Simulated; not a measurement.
## ZrO2 under uniaxial strain: field gradients at the nuclei

Cell: a structure deposited in the COD whose atoms were relaxed with PBE, the cell held.

```yaml
crystal:
  lattice:
    - [5.26000, 0.00000, 0.00000]
    - [0.00000, 5.06800, 0.00000]
    - [0.00000, 0.00000, 5.07700]
  atoms:
    - { symbol: Zr, position: [0.96898, 0.73294, 0.75353] }
    - { symbol: Zr, position: [0.03102, 0.26706, 0.25353] }
    - { symbol: Zr, position: [0.46898, 0.26706, 0.75353] }
    - { symbol: Zr, position: [0.53102, 0.73294, 0.25353] }
    - { symbol: O, position: [0.63149, 0.92871, 0.88941] }
    - { symbol: O, position: [0.36851, 0.07129, 0.38941] }
    - { symbol: O, position: [0.13149, 0.07129, 0.88941] }
    - { symbol: O, position: [0.86851, 0.92871, 0.38941] }
    - { symbol: O, position: [0.76717, 0.46096, 0.00106] }
    - { symbol: O, position: [0.23283, 0.53904, 0.50106] }
    - { symbol: O, position: [0.26717, 0.53904, 0.00106] }
    - { symbol: O, position: [0.73283, 0.46096, 0.50106] }
```

Sites (sets of like atoms) are named by element and the number of their first atom in this list.

Method: Kohn–Sham DFT, PBE, plane waves and PAW, scalar-relativistic, 420 eV cutoff, Γ-centred 6×6×6 k-points, Fermi–Dirac smearing 0.02 eV.

The cell is stretched along z (the third Cartesian axis of the run's cell), x and y held, and the ions relax again each time.

| strain along z (%) | Zr: V along z (10²¹ V/m²) | O5: V along z (10²¹ V/m²) | O9: V along z (10²¹ V/m²) |
| --- | --- | --- | --- |
| -3 | ? | ? | ? |
| -2 | 5.38 | 1.76 | -1.77 |
| -1 | 4.48 | 1.77 | -1.41 |
| 0 | 3.74 | 1.82 | -1.07 |
| +1 | 2.99 | 1.89 | -0.75 |
| +2 | 2.42 | 1.99 | -0.44 |
| +3 | 1.97 | 2.11 | -0.16 |

(1) Estimate the row at -3 % from the others.

Answers

(1) Zr: 6.38; O5: 1.78; O9: -2.14. Worked for Zr: a straight line through the other 6 rows has a slope of -0.685 × 10²¹ V/m² per per cent of strain and gives 5.90 at -3 %, against 6.38 from the run; over all rows the step per per cent runs from -1.00 at the compressed end to -0.45 at the stretched end, so the response isn't a straight line. Worked for O5: a straight line through the other 6 rows has a slope of 0.070 × 10²¹ V/m² per per cent of strain and gives 1.64 at -3 %, against 1.78 from the run; over all rows the step per per cent runs from -0.026 at the compressed end to 0.12 at the stretched end, so the response isn't a straight line.

At this cell the PBE pressure is 6 GPa, so with PBE the cell would grow if it were relaxed. Without spin–orbit coupling (the program notes it for Zr) the gradients can shift by some per cent, and by up to a factor of two, as the program warns.

Time and hardware: 7 timed runs behind this (inputs of 12 atoms) took 15 to 18 s of wall time each (median 16 s), on 4 threads of AMD EPYC 9R45 (Zen 5). Launch command: `dft run input.yaml --threads 4 --pin off --max-ram 8192MiB --backend cpu --events-out ev --progress --plain --runs-dir out`. The hosts were shared, and the program was a development build.
